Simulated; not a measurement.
## Pressure against volume in Ba₂HfO₄

It was relaxed at this level from a Materials Project cell.

Computed with an electronic-structure code, DFT PBE, scalar-relativistic, plane waves, PAW. Settings of the last relaxation (7-atom cell): 420 eV, 8×8×8 k points, Gaussian smearing of 0.02 eV, no spin polarisation.

```
CELL_PARAMETERS angstrom
-2.09867 2.09867 6.76476
2.09867 -2.09867 6.76476
2.09867 2.09867 -6.76476
ATOMIC_POSITIONS crystal
Ba 0.35243 0.35243 0.00000
Ba 0.64757 0.64757 0.00000
Hf 0.00000 0.00000 0.00000
O 0.50000 0.00000 0.50000
O 0.00000 0.50000 0.50000
O 0.15666 0.15666 0.00000
O 0.84334 0.84334 0.00000
```

The cell was set to several volumes, with shape and atoms relaxed at each where symmetry leaves them free. Pressure is positive in compression, and energies count from the lowest row.

| row | V (Å³/atom) | P (GPa) | ΔE (meV/atom) | gap on mesh (eV) |
| --- | --- | --- | --- | --- |
| 1 | 14.982 | 19.05 | 107.4 | 3.35 |
| 2 | 15.493 | ? | ? | ? |
| 3 | 16.004 | 7.87 | 23.6 | 3.43 |
| 4 | 16.515 | 3.58 | 5.5 | 3.46 |
| 5 | 17.026 | 0.01 | 0.0 | 3.49 |
| 6 | 17.536 | -2.98 | 4.9 | 3.49 |
| 7 | 18.047 | -5.40 | 18.4 | 3.47 |
| 8 | 18.728 | -7.76 | 46.7 | 3.44 |

**Question.** Find B = −V·ΔP/ΔV from rows 4 and 6 and from rows 1 and 3, and from the two its slope B′ and its value B0 at zero pressure.

**Answer.** Rows 4 and 6 give −(16.515 + 17.536)/2 × (-2.98 − (3.58))/(17.536 − 16.515) = 109.4 GPa at a mean pressure of 0.30 GPa. Rows 1 and 3 give −(14.982 + 16.004)/2 × (7.87 − (19.05))/(16.004 − 14.982) = 169.5 GPa at a mean pressure of 13.46 GPa. So B′ = (169.5 − 109.4)/(13.46 − (0.30)) = 4.57 and B0 = 109.4 − 4.57 × (0.30) = 108.0 GPa. A third-order Birch–Murnaghan fit to all the energies gives B0 = 107.3 GPa and B′ = 5.2.

**Question.** Estimate the pressure and energy of row 2.

**Answer.** From row 5, V0 = 17.026 × (1 + (0.01)/108.0) = 17.028 Å³/atom. Murnaghan's form P = (B0/B′)·[(V0/V)^B′ − 1] gives (108.0/4.57) × [(17.028/15.493)^4.57 − 1] = 12.76 GPa; the computed pressure is 12.99 GPa, so the estimate is off by -0.23 GPa. The work of compression from row 3, with the mean of the two pressures, gives ΔE = 23.6 + (12.76 + 7.87)/2 × (16.004 − 15.493)/160.2 × 1000 = 56.5 meV/atom (1 eV/Å³ = 160.2 GPa); the computed value is 56.6 meV/atom.

**Question.** Fit the gap against pressure through the other rows and estimate it at the computed pressure of row 2.

**Answer.** Over the 7 rows the mean pressure is 2.0529 GPa and the mean gap is 3.447 eV. The sums of products of deviations are S_xx = 506.4 and S_xy = -2.135, so the slope is -2.135/506.4 = -0.004216 (r = -0.80, rms misfit 0.03 eV). At 12.99 GPa the line gives 3.447 + (-0.004216) × (12.99 − 2.0529) = 3.40 eV. The computed value is 3.40 eV, so the line is off by 0.00 eV, no more than the largest miss among the fitted rows (0.05 eV). The rows follow a line poorly: the gap bends, or the lowest transition changes along the series.

These runs have no spin–orbit coupling, which can matter for Hf. Kohn–Sham gaps at this level usually fall short of measured ones. All volumes keep the k mesh of the relaxed cell. A later test with randomly moved atoms came back to the same energy, though modes that don't fit the test's cell weren't probed.

Wall time of the runs with 7 atoms in the input, where recorded: PBE cell relaxation, 26 s; PBE fixed-volume relaxation (7 runs), 65 to 97 s each. They ran on one thread of Intel Xeon Platinum 8488C (Sapphire Rapids). Launch command: `dft run input.yaml --threads 1 --pin off --max-ram 2560MiB --backend cpu --events-out ev --progress --plain --runs-dir out`. This isn't a like-for-like benchmark. The hosts were shared with other jobs. The program was a development build.
